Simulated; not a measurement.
A relaxation computed with an electronic-structure code, from input to last step.

```yaml
crystal:
  lattice:
    - [4.899, 0.0, 0.0]
    - [-2.4495, 4.2426584531, 0.0]
    - [0.0, 0.0, 11.034]
  atoms:
    - { symbol: Ga, position: [0.4565, 0.0, 0.3333333333] }
    - { symbol: Ga, position: [0.0, 0.4565, 0.6666666667] }
    - { symbol: Ga, position: [0.5435, 0.5435, 0.0] }
    - { symbol: P, position: [0.4558, 0.0, 0.8333333333] }
    - { symbol: P, position: [0.0, 0.4558, 0.1666666667] }
    - { symbol: P, position: [0.5442, 0.5442, 0.5] }
    - { symbol: O, position: [0.4069, 0.3169, 0.3928] }
    - { symbol: O, position: [0.6831, 0.09, 0.7261333333] }
    - { symbol: O, position: [0.91, 0.5931, 0.0594666667] }
    - { symbol: O, position: [0.3169, 0.4069, 0.6072] }
    - { symbol: O, position: [0.09, 0.6831, 0.2738666667] }
    - { symbol: O, position: [0.5931, 0.91, 0.9405333333] }
    - { symbol: O, position: [0.4087, 0.2714, 0.8723] }
    - { symbol: O, position: [0.7286, 0.1373, 0.2056333333] }
    - { symbol: O, position: [0.8627, 0.5913, 0.5389666667] }
    - { symbol: O, position: [0.2714, 0.4087, 0.1277] }
    - { symbol: O, position: [0.1373, 0.7286, 0.7943666667] }
    - { symbol: O, position: [0.5913, 0.8627, 0.4610333333] }
basis:
  ecutwfc: 420
kpoints:
  mp_grid: { grid: [6, 6, 2] }
hamiltonian:
  xc: pbe
scf:
  occupations: { method: gaussian, width: 0.02 }
output:
  forces: true
  stress: true
  eigenvalues: true
relax:
  adjacent_minimum: "off"
  f_tol: 0.01
  max_steps: 40
```

```bash
dft run input.yaml --threads 4 --pin off --max-ram 10240MiB --backend cpu --events-out ev --progress --plain --runs-dir out
```

Level of theory: DFT PBE, scalar-relativistic, plane waves, PAW.

Of 7 frames 6 are shown, positions in Å and forces in eV/Å; the SCF threshold varies from step to step.

```xyz
18
Lattice="4.8990 0.0000 0.0000 -2.4495 4.2427 0.0000 0.0000 0.0000 11.0340" Properties=species:S:1:pos:R:3:forces:R:3 pbc="T T T" step=1 free_energy_over_end_meV_per_atom=10.60
Ga    2.2364    0.0000    3.6780   -0.0124    0.0000    0.0000
Ga   -1.1182    1.9368    7.3560    0.0062   -0.0107    0.0000
Ga    1.3313    2.3059    0.0000    0.0062    0.0107    0.0000
P     2.2330    0.0000    9.1950    0.4931    0.0000    0.0000
P    -1.1165    1.9338    1.8390   -0.2465    0.4270    0.0000
P     1.3330    2.3089    5.5170   -0.2465   -0.4270    0.0000
O     1.2172    1.3445    4.3342   -0.2796   -0.1935   -0.5414
O     3.1261    0.3818    8.0122    0.3074   -0.1454   -0.5414
O     3.0053    2.5163    0.6562   -0.0278    0.3389   -0.5414
O     0.5558    1.7263    6.6998   -0.0278   -0.3389    0.5414
O    -1.2323    2.8982    3.0218   -0.2796    0.1935    0.5414
O     0.6766    3.8608   10.3778    0.3074    0.1454    0.5414
O     1.3374    1.1515    9.6250   -0.7102    0.5893   -0.0171
O     3.2331    0.5825    2.2690   -0.1552   -0.9097   -0.0171
O     2.7780    2.5087    5.9470    0.8655    0.3204   -0.0171
O     0.3285    1.7340    1.4090    0.8655   -0.3204    0.0171
O    -1.1121    3.0912    8.7650   -0.7102   -0.5893    0.0171
O     0.7836    3.6601    5.0870   -0.1552    0.9097    0.0171
18
Lattice="4.8990 0.0000 0.0000 -2.4495 4.2427 0.0000 0.0000 0.0000 11.0340" Properties=species:S:1:pos:R:3:forces:R:3 pbc="T T T" step=2 free_energy_over_end_meV_per_atom=5.32
Ga    2.2274    0.0000    3.6780    0.0113    0.0000    0.0000
Ga   -1.1137    1.9290    7.3560   -0.0057    0.0098    0.0000
Ga    1.3358    2.3137    0.0000   -0.0057   -0.0098    0.0000
P     2.2246    0.0000    9.1950    0.3746    0.0000    0.0000
P    -1.1123    1.9265    1.8390   -0.1873    0.3245    0.0000
P     1.3372    2.3161    5.5170   -0.1873   -0.3245    0.0000
O     1.2087    1.3544    4.3257   -0.2115   -0.0676   -0.3571
O     3.1217    0.3696    8.0037    0.1643   -0.1493   -0.3571
O     3.0181    2.5187    0.6477    0.0472    0.2170   -0.3571
O     0.5686    1.7240    6.7083    0.0472   -0.2170    0.3571
O    -1.2408    2.8882    3.0303   -0.2115    0.0676    0.3571
O     0.6722    3.8731   10.3863    0.1643    0.1493    0.3571
O     1.3234    1.1611    9.6165   -0.4695    0.3350   -0.0692
O     3.2318    0.5655    2.2605   -0.0554   -0.5741   -0.0692
O     2.7933    2.5160    5.9385    0.5249    0.2391   -0.0692
O     0.3438    1.7266    1.4175    0.5249   -0.2391    0.0692
O    -1.1261    3.0816    8.7735   -0.4695   -0.3350    0.0692
O     0.7823    3.6771    5.0955   -0.0554    0.5741    0.0692
18
Lattice="4.8990 0.0000 0.0000 -2.4495 4.2427 0.0000 0.0000 0.0000 11.0340" Properties=species:S:1:pos:R:3:forces:R:3 pbc="T T T" step=3 free_energy_over_end_meV_per_atom=0.86
Ga    2.2015    0.0000    3.6780    0.0630    0.0000    0.0000
Ga   -1.1008    1.9066    7.3560   -0.0315    0.0545    0.0000
Ga    1.3487    2.3361    0.0000   -0.0315   -0.0545    0.0000
P     2.1991    0.0000    9.1950    0.1813    0.0000    0.0000
P    -1.0995    1.9045    1.8390   -0.0906    0.1570    0.0000
P     1.3500    2.3382    5.5170   -0.0906   -0.1570    0.0000
O     1.1781    1.3944    4.3021    0.1098   -0.1274   -0.1311
O     3.1024    0.3231    7.9801    0.0554    0.1588   -0.1311
O     3.0680    2.5252    0.6241   -0.1652   -0.0314   -0.1311
O     0.6185    1.7175    6.7319   -0.1652    0.0314    0.1311
O    -1.2714    2.8483    3.0539    0.1098    0.1274    0.1311
O     0.6529    3.9196   10.4099    0.0554   -0.1588    0.1311
O     1.2842    1.1830    9.5800   -0.0460    0.1688    0.1713
O     3.2324    0.5207    2.2240   -0.1232   -0.1243    0.1713
O     2.8319    2.5390    5.9020    0.1692   -0.0445    0.1713
O     0.3824    1.7036    1.4540    0.1692    0.0445   -0.1713
O    -1.1653    3.0597    8.8100   -0.0460   -0.1688   -0.1713
O     0.7829    3.7220    5.1320   -0.1232    0.1243   -0.1713
18
Lattice="4.8990 0.0000 0.0000 -2.4495 4.2427 0.0000 0.0000 0.0000 11.0340" Properties=species:S:1:pos:R:3:forces:R:3 pbc="T T T" step=4 free_energy_over_end_meV_per_atom=0.32
Ga    2.2019    0.0000    3.6780    0.1168    0.0000    0.0000
Ga   -1.1009    1.9069    7.3560   -0.0584    0.1012    0.0000
Ga    1.3486    2.3358    0.0000   -0.0584   -0.1012    0.0000
P     2.2172    0.0000    9.1950   -0.0870    0.0000    0.0000
P    -1.1086    1.9202    1.8390    0.0435   -0.0753    0.0000
P     1.3409    2.3225    5.5170    0.0435    0.0753    0.0000
O     1.1733    1.3851    4.2986    0.0539   -0.0986   -0.0661
O     3.1128    0.3236    7.9766    0.0585    0.0960   -0.0661
O     3.0624    2.5340    0.6206   -0.1123    0.0027   -0.0661
O     0.6129    1.7087    6.7354   -0.1123   -0.0027    0.0661
O    -1.2762    2.8575    3.0574    0.0539    0.0986    0.0661
O     0.6633    3.9191   10.4134    0.0585   -0.0960    0.0661
O     1.2985    1.1811    9.5863   -0.0015    0.0893    0.0657
O     3.2269    0.5340    2.2303   -0.0765   -0.0460    0.0657
O     2.8231    2.5276    5.9083    0.0781   -0.0433    0.0657
O     0.3736    1.7151    1.4477    0.0781    0.0433   -0.0657
O    -1.1510    3.0616    8.8037   -0.0015   -0.0893   -0.0657
O     0.7774    3.7087    5.1257   -0.0765    0.0460   -0.0657
18
Lattice="4.8990 0.0000 0.0000 -2.4495 4.2427 0.0000 0.0000 0.0000 11.0340" Properties=species:S:1:pos:R:3:forces:R:3 pbc="T T T" step=5 free_energy_over_end_meV_per_atom=0.01
Ga    2.2163    0.0000    3.6780    0.0276    0.0000    0.0000
Ga   -1.1082    1.9194    7.3560   -0.0138    0.0239    0.0000
Ga    1.3413    2.3233    0.0000   -0.0138   -0.0239    0.0000
P     2.2179    0.0000    9.1950    0.0234    0.0000    0.0000
P    -1.1089    1.9207    1.8390   -0.0117    0.0203    0.0000
P     1.3406    2.3219    5.5170   -0.0117   -0.0203    0.0000
O     1.1838    1.3781    4.2999   -0.0132    0.0422    0.0292
O     3.1137    0.3361    7.9779   -0.0300   -0.0325    0.0292
O     3.0511    2.5284    0.6219    0.0431   -0.0097    0.0292
O     0.6016    1.7142    6.7341    0.0431    0.0097   -0.0292
O    -1.2657    2.8646    3.0561   -0.0132   -0.0422   -0.0292
O     0.6642    3.9065   10.4121   -0.0300    0.0325   -0.0292
O     1.2992    1.1810    9.5867    0.0050   -0.0074    0.0095
O     3.2266    0.5346    2.2307    0.0039    0.0081    0.0095
O     2.8227    2.5270    5.9087   -0.0090   -0.0007    0.0095
O     0.3732    1.7156    1.4473   -0.0090    0.0007   -0.0095
O    -1.1503    3.0616    8.8033    0.0050    0.0074   -0.0095
O     0.7771    3.7080    5.1253    0.0039   -0.0081   -0.0095
18
Lattice="4.8990 0.0000 0.0000 -2.4495 4.2427 0.0000 0.0000 0.0000 11.0340" Properties=species:S:1:pos:R:3:forces:R:3 pbc="T T T" step=7 free_energy_over_end_meV_per_atom=0.00
Ga    2.2171    0.0000    3.6780   -0.0078    0.0000    0.0000
Ga   -1.1086    1.9201    7.3560    0.0039   -0.0067    0.0000
Ga    1.3409    2.3226    0.0000    0.0039    0.0067    0.0000
P     2.2177    0.0000    9.1950    0.0028    0.0000    0.0000
P    -1.1088    1.9206    1.8390   -0.0014    0.0024    0.0000
P     1.3407    2.3221    5.5170   -0.0014   -0.0024    0.0000
O     1.1833    1.3794    4.3001    0.0053   -0.0026   -0.0042
O     3.1127    0.3351    7.9781   -0.0004    0.0059   -0.0042
O     3.0524    2.5282    0.6221   -0.0049   -0.0032   -0.0042
O     0.6029    1.7145    6.7339   -0.0049    0.0032    0.0042
O    -1.2662    2.8633    3.0559    0.0053    0.0026    0.0042
O     0.6632    3.9076   10.4119   -0.0004   -0.0059    0.0042
O     1.2988    1.1805    9.5875   -0.0028    0.0004   -0.0004
O     3.2273    0.5345    2.2315    0.0011   -0.0026   -0.0004
O     2.8224    2.5276    5.9095    0.0017    0.0022   -0.0004
O     0.3729    1.7150    1.4465    0.0017   -0.0022    0.0004
O    -1.1507    3.0622    8.8025   -0.0028   -0.0004    0.0004
O     0.7778    3.7081    5.1245    0.0011    0.0026    0.0004
```

The run took 43 s on 4 threads of Arm Neoverse V2, with other jobs on the host, peak memory 0.8 GiB.